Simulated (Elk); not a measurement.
## Changing the Hamiltonian for CaS

```xyz
2
Lattice="0.0000 2.8524 2.8524 2.8524 0.0000 2.8524 2.8524 2.8524 0.0000" Properties=species:S:1:pos:R:3 pbc="T T T"
Ca    0.0000    0.0000    0.0000
S     2.8524    2.8524    2.8524
```

Atom numbers follow the list: Ca1, S2.

Conventional cell: a = 5.705 Å, b = 5.705 Å, c = 5.705 Å, α = 90.00°, β = 90.00°, γ = 90.00°. Ca (atom 1) is surrounded by 6 S at 2.85 Å. S (atom 2) has 6 Ca at 2.85 Å as nearest neighbours.

The cell is the one relaxed in the Materials Project (mp-1672), not relaxed further here; entries there can be hypothetical.

Method: DFT, PBE, all-electron APW+lo, Dirac cores, scalar-relativistic bands (Elk 11.2.3 with local patches).

Settings: a Γ-centred 8×8×8 k mesh, Fermi–Dirac smearing of 0.0136 eV, R·Kmax = 8 on the mean sphere radius, lmax = 10, no spin polarisation; local orbitals for empty d or f shells were added to the species files; no run of a second program bears this one out, and levels, gaps and moments can depend on Elk's basis and start.

Sphere radii are held at Ca 2.40, S 2.20 bohr in all runs.

```
                      run  gap on the k mesh (eV)  sphere charge Ca1 (e)  sphere charge S2 (e)
               base (PBE)                    2.37                 18.166                14.589
   spin-orbit coupling on                    2.34                 18.166                14.589
TB-mBJ exchange potential                       ?                 18.149                     ?
```

**Question.** Give the missing entry: row "TB-mBJ exchange potential", column "gap on the k mesh (eV)".

**Answer.** 3.34.

**Question.** Give the missing entry: row "TB-mBJ exchange potential", column "sphere charge S2 (e)".

**Answer.** 14.698.

TB-mBJ is a potential without an energy functional, made for band gaps.

Run times: 3 timed runs behind this (inputs of 2 atoms) took 32 to 96 s of wall time each, on one thread of Intel Xeon 6975P-C (Granite Rapids). Launch command: `OMP_NUM_THREADS=1 elk`. The hosts were shared with other jobs.
